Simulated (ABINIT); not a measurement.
Input of an ABINIT 10.8.3 (patched build) run:

run.abi

```
ndtset 2

pp_dirpath "./"
pseudos "Ge.GGA_PBE-JTH.xml, Mg.GGA_PBE-JTH.xml"

acell 4.5099270504 4.5099270504 4.5099270504 Angstrom
rprim
     0.0000000000     0.7071067812     0.7071067812
     0.7071067812     0.0000000000     0.7071067812
     0.7071067812     0.7071067812     0.0000000000
ntypat 2
znucl 32 12
natom 3
typat 1 2 2
xred
     0.0000000000     0.0000000000     0.0000000000
     0.7500000000     0.7500000000     0.7500000000
     0.2500000000     0.2500000000     0.2500000000

ecut 22.0
pawecutdg 44.0
pawxcdev 0

ixc 11

occopt 3
tsmear 0.05 eV

nstep 100

iomode 3
prtwf 0
prteig 0
prtebands 0
enunit 1
prtden1 1
prtvha1 1
prtvclmb1 1
prtpot1 1

kptopt1 1
ngkpt1 7 7 7
nshiftk1 1
shiftk1 0.0 0.0 0.0
nband1 21
tolvrs1 1.0e-9

iscf2 -2
getden2 1
nband2 27
nbdbuf2 4
tolwfr2 1.0e-11
kptopt2 -9
ndivsm2 5
prteig2 1
kptbounds2
     0.0000000000     0.0000000000     0.0000000000
     0.5000000000     0.0000000000     0.5000000000
     0.5000000000     0.2500000000     0.7500000000
     0.3750000000     0.3750000000     0.7500000000
     0.0000000000     0.0000000000     0.0000000000
     0.5000000000     0.5000000000     0.5000000000
     0.6250000000     0.2500000000     0.6250000000
     0.5000000000     0.2500000000     0.7500000000
     0.5000000000     0.5000000000     0.5000000000
     0.3750000000     0.3750000000     0.7500000000
```

Potentials or basis: JTH PAW PBE v2.0.

Command:

```console
$ abinit run.abi > log 2>&1
```

Question: Predict the band gap on the k mesh.

Answer: 0.29 eV, indirect (least direct gap 1.05 eV).

Question: Estimate the pressure.

Answer: 0.8 GPa.

Levels at the corners of the path, in eV from the valence-band top:
| point | band 15 | band 16 | band 17 | band 18 | band 19 | band 20 |
| --- | --- | --- | --- | --- | --- | --- |
| Γ | 0.00 | 0.00 | 0.00 | 1.05 | 2.84 | 2.84 |
| X | -4.53 | -2.01 | -2.01 | 0.15 | 0.57 | 7.92 |
| W | -3.68 | -3.68 | -2.70 | 2.78 | 3.75 | 3.80 |
| K | -4.10 | -3.51 | -1.68 | 0.72 | 3.14 | 6.06 |
| Γ | 0.00 | 0.00 | 0.00 | 1.05 | 2.84 | 2.84 |
| L | -4.85 | -0.73 | -0.73 | 1.03 | 2.78 | 2.78 |
| U | -4.10 | -3.51 | -1.68 | 0.72 | 3.14 | 6.06 |
| W | -3.68 | -3.68 | -2.70 | 2.78 | 3.75 | 3.80 |
| L | -4.85 | -0.73 | -0.73 | 1.03 | 2.78 | 2.78 |
| K | -4.10 | -3.51 | -1.68 | 0.72 | 3.14 | 6.06 |

Caveat: the mesh misses the band edges, which the band path finds closer together. Expect the measured gap to be larger: semilocal functionals such as PBE lack the derivative discontinuity.

Timing: the PBE band structure behind this (3 atoms in its input) took 1.8 min of wall time on one thread of Arm Neoverse V2. The host was shared, so the time is rough.
